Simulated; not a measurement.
# Equation of state of TiSe from a dense series

```xyz
4
Lattice="3.5590 0.0000 0.0000 -1.7795 3.0822 0.0000 0.0000 0.0000 6.2200" Properties=species:S:1:pos:R:3 pbc="T T T"
Ti    0.0000    0.0000    0.0000
Ti    0.0000    0.0000    3.1100
Se    0.0000    2.0548    1.5550
Se    1.7795    1.0274    4.6650
```

Atom numbers follow the list: Ti1, Ti2, Se3, Se4.

The geometry is COD entry 9008919, unchecked; take it as a test cell.

Method: DFT, PBEsol, all-electron LAPW, scalar-relativistic.

Numerical set-up: a Γ-centred 11×11×6 k mesh, Fermi–Dirac smearing of 0.05 eV, basis error target 0.5 meV/atom, no spin polarisation.

The cell is scaled evenly. Fractional coordinates are held (clamped ions).

```csv
V (Å³/atom),P (GPa)
16.034,7.89
16.375,4.72
16.716,1.87
16.887,0.56
17.058,-0.68
17.228,-1.85
17.399,-2.96
17.740,-5.00
```

Q: Fit a third-order Birch–Murnaghan curve to the pressures.

A: P = (3B0/2)(y^(7/2) − y^(5/2))[1 + (3/4)(B0′ − 4)(y − 1)] with y = (V0/V)^(2/3) fits within 0.01 GPa for V0 = 16.963 Å³/atom, B0 = 123.5 GPa and B0′ = 4.48.

Q: Predict the pressure at the withheld volume, 18.081 Å³/atom.

A: There y = 0.9583, so the fit gives -6.83 GPa; the run gave -6.83 GPa.

Timing: 9 timed runs behind this (inputs of 4 atoms) needed 75 s to 1.7 min of wall time each (median 83 s), on one thread of Arm Neoverse V1. Launch command: `dft run input.yaml --threads 1 --pin off --max-ram 4096MiB --backend cpu --events-out ev --progress --plain --runs-dir out`. The hosts were shared, and the program was a development build.
